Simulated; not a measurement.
## Energy landscape near a Zr2Ga structure

Level of theory: DFT PBE, scalar-relativistic, plane waves, PAW.

Settings: cutoff 420 eV, Γ-centred mesh 8×8×8 on the computed 6-atom cell, Gaussian smearing of 0.10 eV; no spin polarisation.

Reference cell:

```
Zr Ga
1.0
    -3.35400    3.35400    2.71850
     3.35400   -3.35400    2.71850
     3.35400    3.35400   -2.71850
Zr Ga
4 2
Direct
  0.15430 0.65430 0.80860
  0.65430 0.84570 0.50000
  0.84570 0.34570 0.19140
  0.34570 0.15430 0.50000
  0.75000 0.75000 0.00000
  0.25000 0.25000 0.00000
```

Each variant moves atoms of this cell by the vectors given, if any (Å), and then applies a symmetric strain (tensor components, Cartesian axes). The reference cell isn't relaxed at this level. Energies are per atom at zero smearing, counted from the lowest variant. Pressure is positive in compression.

1. strain (xx yy zz yz xz xy, %) -0.65 -0.65 8.35 0.00 0.00 0.00; moves: Zr1 (-0.087, -0.087, 0.000); Zr2 (0.087, -0.087, 0.000); Zr3 (0.087, 0.087, 0.000); Zr4 (-0.087, 0.087, 0.000)
2. strain (xx yy zz yz xz xy, %) 1.36 -0.75 -1.18 -0.22 -1.82 -3.00; moves: Zr1 (0.025, 0.145, 0.015); Zr2 (-0.046, -0.107, -0.058); Zr3 (0.024, -0.032, 0.063); Zr4 (0.028, -0.033, -0.030); Ga5 (0.001, 0.011, 0.080); Ga6 (-0.032, 0.016, -0.070)
3. strain (xx yy zz yz xz xy, %) 0.78 -0.46 -2.84 0.00 -1.20 0.00; moves: Zr1 (0.131, -0.018, -0.076); Zr2 (-0.131, -0.018, 0.076); Zr3 (-0.131, 0.018, 0.076); Zr4 (0.131, 0.018, -0.076); Ga5 (0.000, -0.145, 0.000); Ga6 (0.000, 0.145, 0.000)
4. strain (xx yy zz yz xz xy, %) -2.70 -4.64 -3.58 0.00 0.00 0.00; moves: Zr1 (-0.010, 0.029, -0.068); Zr2 (0.010, 0.029, -0.068); Zr3 (0.010, -0.029, -0.068); Zr4 (-0.010, -0.029, -0.068); Ga5 (0.000, 0.000, 0.137); Ga6 (0.000, 0.000, 0.137)
5. strain (xx yy zz yz xz xy, %) -1.53 -1.53 7.47 0.00 0.00 0.00; moves: Zr1 (-0.087, -0.087, 0.000); Zr2 (0.087, -0.087, 0.000); Zr3 (0.087, 0.087, 0.000); Zr4 (-0.087, 0.087, 0.000)
6. strain (xx yy zz yz xz xy, %) 0.98 0.98 -0.52 0.00 0.00 0.00; moves: Zr1 (0.052, 0.052, 0.000); Zr2 (-0.052, 0.052, 0.000); Zr3 (-0.052, -0.052, 0.000); Zr4 (0.052, -0.052, 0.000)
7. strain (xx yy zz yz xz xy, %) 1.25 1.25 10.25 0.00 0.00 0.00; moves: Zr1 (-0.127, -0.127, 0.035); Zr2 (0.127, -0.127, -0.035); Zr3 (0.127, 0.127, 0.035); Zr4 (-0.127, 0.127, -0.035)
8. strain (xx yy zz yz xz xy, %) 2.59 2.59 -6.41 0.00 0.00 0.00; moves: Zr1 (-0.130, -0.130, 0.000); Zr2 (0.130, -0.130, 0.000); Zr3 (0.130, 0.130, 0.000); Zr4 (-0.130, 0.130, 0.000)
9. strain (xx yy zz yz xz xy, %) 1.18 1.18 -7.82 0.00 0.00 0.00; moves: Zr1 (0.217, 0.217, 0.000); Zr2 (-0.217, 0.217, 0.000); Zr3 (-0.217, -0.217, 0.000); Zr4 (0.217, -0.217, 0.000)
10. no strain; moves: Ga5 (0.000, 0.150, 0.000)
11. strain (xx yy zz yz xz xy, %) -0.61 -0.61 -3.61 0.00 0.00 0.00; moves: Zr1 (-0.008, -0.008, 0.035); Zr2 (0.008, -0.008, -0.035); Zr3 (0.008, 0.008, 0.035); Zr4 (-0.008, 0.008, -0.035)
12. strain (xx yy zz yz xz xy, %) 1.33 1.33 4.33 0.00 0.00 0.00; moves: Zr1 (-0.026, -0.026, 0.000); Zr2 (0.026, -0.026, 0.000); Zr3 (0.026, 0.026, 0.000); Zr4 (-0.026, 0.026, 0.000)

```tsv
variant	ΔE (meV/atom)	P (GPa)	largest force (eV/Å)	space group
1	104.8	-6.30	1.48	I4/mcm
2	35.0	2.49	0.88	P1
3	73.3	5.34	1.33	C2/c
4	141.2	16.76	1.33	Iba2
5	86.8	-4.21	1.50	I4/mcm
6	7.8	-0.20	0.69	I4/mcm
7	237.3	-9.55	2.09	I-42m
8	158.5	3.75	2.58	I4/mcm
9	324.8	12.48	1.72	I4/mcm
10	0.0	0.82	1.14	C2
11	12.4	6.46	0.24	I-42m
12	23.4	-6.36	0.42	I4/mcm
```

Run times: 12 timed runs behind this (PBE single point; inputs of 6 atoms) took 12 to 65 s of wall time each (median 17 s), on one thread (processor not recorded). Launch command: `dft run input.yaml --threads 1 --pin off --max-ram 1331MiB --backend cpu --events-out ev --progress --plain --runs-dir out`. The program was a development build.
